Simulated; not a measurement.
## CaO: the change of energy above lowest point and pressure with volume scale

All results are calculated. Free energy against uniform scaling of the volume at fixed shape and fractions; periodic cell, basis, potentials, k mesh and filling as listed.

The cell before it is scaled or strained (space group I4/mmm, No. 139):
```
cell vectors (Å)
  -1.6676     1.6676     8.5135
   1.6676    -1.6676     8.5135
   1.6676     1.6676    -8.5135
atoms (fractions of the cell vectors)
Ca  0.32040  0.32040  0.00000
Ca  0.67960  0.67960  0.00000
O   0.18181  0.18181  0.00000
O   0.81819  0.81819  0.00000
```

Settings of every row: functional LDA; dispersion none; potentials PAW; wave cutoff 500 eV; density cutoff 2000 eV; k mesh 7x7x7; k shift 0x0x0; occupations fixed; smearing width 0 eV; spin none.

Limits: minimum outside the range; the cell comes from a prototype or a list of computed structures and needn't be the stable phase.

```csv
row,volume scale,V (Å³/atom),energy above lowest point (meV/atom),pressure (GPa)
1,0.94,22.255,0,-1.28
2,0.96,22.728,5.8,-2.64
3,0.98,23.202,15.5,-3.85
4,1,23.675,28.5,-4.93
5,1.02,24.149,44.5,-5.9
6,1.04,24.622,63.2,-6.75
7,1.06,25.096,?,?
```

Question: what energy above lowest point and pressure should row 7 give?

Worked fit of energy above lowest point. Take u = (V_r/V)^(2/3) − 1 with V_r = 23.439 Å³ an atom, which is twice the finite (Eulerian) strain; such expansions in the strain, on which the Birch-Murnaghan equation of state is built, carry the rest volume and the bulk modulus. The shown rows have u = 0.03516, 0.02075, 0.0068, -0.00666, -0.0197, -0.03229. Least squares give energy above lowest point = 21.6 − 966.1 × u + 9989 × u² meV/atom; a straight line predicts inner rows, each left out in turn, worse (root mean square 4.4 against 0.043 meV/atom). The rows lie off it by 0.0, -0.1, 0.0, 0.0, 0.0, 0.0. The withheld row has u = -0.04452, so the fit gives 21.6 − 966.1 × (-0.04452) + 9989 × (-0.04452)² = 84.4 meV/atom.

The calculation gave 84.4 meV/atom. The fit meets it to the printed digit. This row lies beyond the range of the fit.

Worked fit of pressure. Take u = (V_r/V)^(2/3) − 1 with V_r = 23.439 Å³ an atom, which is twice the finite (Eulerian) strain; such expansions in the strain, on which the Birch-Murnaghan equation of state is built, carry the rest volume and the bulk modulus. The shown rows have u = 0.03516, 0.02075, 0.0068, -0.00666, -0.0197, -0.03229. Least squares give pressure = −4.409 + 80.38 × u + 243.5 × u² GPa; a straight line predicts inner rows, each left out in turn, worse (root mean square 0.11 against 0.0042 GPa). All shown rows lie on it to the printed digit. The withheld row has u = -0.04452, so the fit gives −4.409 + 80.38 × (-0.04452) + 243.5 × (-0.04452)² = -7.50 GPa.

The calculation gave -7.51 GPa. The fit lies 0.01 GPa (0.16 % of the column's range) above it, one unit of the last digit. This row lies beyond the range of the fit.

Time and hardware: 7 timed runs behind this (inputs of 4 atoms) took 4.6 to 6.5 s of wall time each (median 5.4 s), on one thread of Arm Neoverse V2. The hosts were shared, so the times are rough. The program was a development build.
